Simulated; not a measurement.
# AlCu: convergence and cost

An exercise on one series of results from a longer session: the logs are not shown, and one member is left open.

Computed with an electronic-structure code (DFT PBE, scalar-relativistic, plane waves, PAW, unless a step's input says otherwise).

2 further runs of the same task are left out: 1 that didn't finish, 1 set aside as unsound or not needed.

### The system as given

It takes space group C2/m (No. 12, monoclinic). The conventional cell has a = 12.065 Å, b = 4.105 Å, c = 6.913 Å, α = 90.00°, β = 124.95°, γ = 90.00°. Al (site symmetry 2/m) has 6 Cu at 2.42 to 2.58 Å as nearest neighbours. Al (site symmetry m) is surrounded by 6 Cu at 2.41 to 2.68 Å. Al (site symmetry m) is surrounded by 7 Cu at 2.47 to 2.73 Å and 1 Al at 2.75 Å. Cu (site symmetry 2/m) is surrounded by 6 Al at 2.47 to 2.59 Å and 4 Cu at 2.53 to 2.57 Å. Around Cu (site symmetry m) lie 6 Al at 2.41 to 2.68 Å and 4 Cu at 2.53 to 2.65 Å. Cu (site symmetry m) is surrounded by 7 Al at 2.54 to 2.73 Å and 4 Cu at 2.57 to 2.65 Å.

Structure file:

```
Al Cu
1.0
     6.03267   -2.05250    0.00000
     6.03267    2.05250    0.00000
    -3.96050    0.00000    5.66604
Al Cu
5 5
Cartesian
  4.0524 0.0000 2.8330
  -1.5082 0.0000 4.8331
  9.6130 0.0000 0.8329
  1.5316 0.0000 4.4025
  6.5732 0.0000 1.2635
  0.0000 0.0000 0.0000
  2.0115 0.0000 1.5412
  6.0934 0.0000 4.1249
  -0.4513 0.0000 2.5271
  8.5561 0.0000 3.1390
```

Source of the structure: the Crystallography Open Database. It is taken as it stands there.

### The base run, which the others are set against

input.yaml reads:

```yaml
crystal:
  lattice:
    - [6.0326693261, -2.0525, 0.0]
    - [6.0326693261, 2.0525, 0.0]
    - [-3.9605040429, 0.0, 5.6660371475]
  atoms:
    - { symbol: Al, position: [0.5, 0.5, 0.5] }
    - { symbol: Al, position: [0.155, 0.155, 0.853] }
    - { symbol: Al, position: [0.845, 0.845, 0.147] }
    - { symbol: Al, position: [0.382, 0.382, 0.777] }
    - { symbol: Al, position: [0.618, 0.618, 0.223] }
    - { symbol: Cu, position: [0.0, 0.0, 0.0] }
    - { symbol: Cu, position: [0.256, 0.256, 0.272] }
    - { symbol: Cu, position: [0.744, 0.744, 0.728] }
    - { symbol: Cu, position: [0.109, 0.109, 0.446] }
    - { symbol: Cu, position: [0.891, 0.891, 0.554] }
basis:
  ecutwfc: 420
kpoints:
  mp_grid: { grid: [10, 10, 10] }
hamiltonian:
  xc: pbe
scf:
  occupations: { method: gaussian, width: 0.1 }
output:
  forces: true
  stress: true
  eigenvalues: true
  populations: true
```

Its results, from an earlier run: -3581.5522 eV/atom at zero smearing, pressure 0.67 GPa, largest force 0.591 eV/Å, no gap on the mesh, in 8 SCF cycles and 1.8 min.

Set-up of the first run:

input.yaml reads:

```yaml
crystal:
  lattice:
    - [6.0326693261, -2.0525, 0.0]
    - [6.0326693261, 2.0525, 0.0]
    - [-3.9605040429, 0.0, 5.6660371475]
  atoms:
    - { symbol: Al, position: [0.5, 0.5, 0.5] }
    - { symbol: Al, position: [0.155, 0.155, 0.853] }
    - { symbol: Al, position: [0.845, 0.845, 0.147] }
    - { symbol: Al, position: [0.382, 0.382, 0.777] }
    - { symbol: Al, position: [0.618, 0.618, 0.223] }
    - { symbol: Cu, position: [0.0, 0.0, 0.0] }
    - { symbol: Cu, position: [0.256, 0.256, 0.272] }
    - { symbol: Cu, position: [0.744, 0.744, 0.728] }
    - { symbol: Cu, position: [0.109, 0.109, 0.446] }
    - { symbol: Cu, position: [0.891, 0.891, 0.554] }
basis:
  ecutwfc: 420
kpoints:
  mp_grid: { grid: [1, 1, 1] }
hamiltonian:
  xc: pbe
scf:
  occupations: { method: gaussian, width: 0.1 }
output:
  forces: true
  stress: true
  eigenvalues: true
```

Run with:

```console
$ dft run input.yaml --threads 2 --pin off --max-ram 5120MiB --backend cpu --events-out ev --progress --plain --runs-dir out
```

Steps of the session up to this table: K-point mesh: 1×1×1; K-point mesh set to 2×2×2; K-point mesh: 4×4×4; K-point mesh set to 6×6×6; K-point mesh: 8×8×8; K-point mesh: 12×12×12; K-point mesh set to 14×14×14.

One of the session's tables, all rows but one given; the rest of the session is left out.

| mesh | ΔE (meV/atom) | pressure (GPa) | largest change of a force component (eV/Å) |
| --- | --- | --- | --- |
| 1×1×1 | 526 | 2.56 | 0.709 |
| 2×2×2 | 128 | 0.18 | 0.262 |
| 4×4×4 | ? | ? | ? |
| 6×6×6 | 1.51 | 0.72 | 0.017 |
| 8×8×8 | 0.15 | 0.68 | 0.008 |
| 10×10×10 | -0.28 | 0.67 | 0.004 |
| 12×12×12 | 0.15 | 0.68 | 0.008 |
| 14×14×14 | 0.00 | 0.68 | 0.000 |

Q: Estimate the row for 4×4×4 from the others.

As computed: ΔE (meV/atom): 2.88; pressure (GPa): 0.49; largest change of a force component (eV/Å): 0.067. In the column «ΔE (meV/atom)» it lies between 6×6×6 (1.51) and 2×2×2 (128).

Caveats from the session: The error changes sign along the series, since a k mesh isn't variational, and a metal needs dense meshes to resolve its Fermi surface. The listed cell is far from this method's equilibrium (0.7 GPa, forces up to 0.59 eV/Å), so its values are not those of the relaxed crystal.

Time and hardware: 8 of the runs behind this (PBE single point; inputs of 10 atoms) took 1.6 s to 3.5 min of wall time each (median 32 s), on 2 threads of AMD EPYC 7R13 (Zen 3) or Intel Xeon Platinum 8259CL (Skylake/Cascade Lake). The hosts were shared, so the times are rough. The program was a development build.
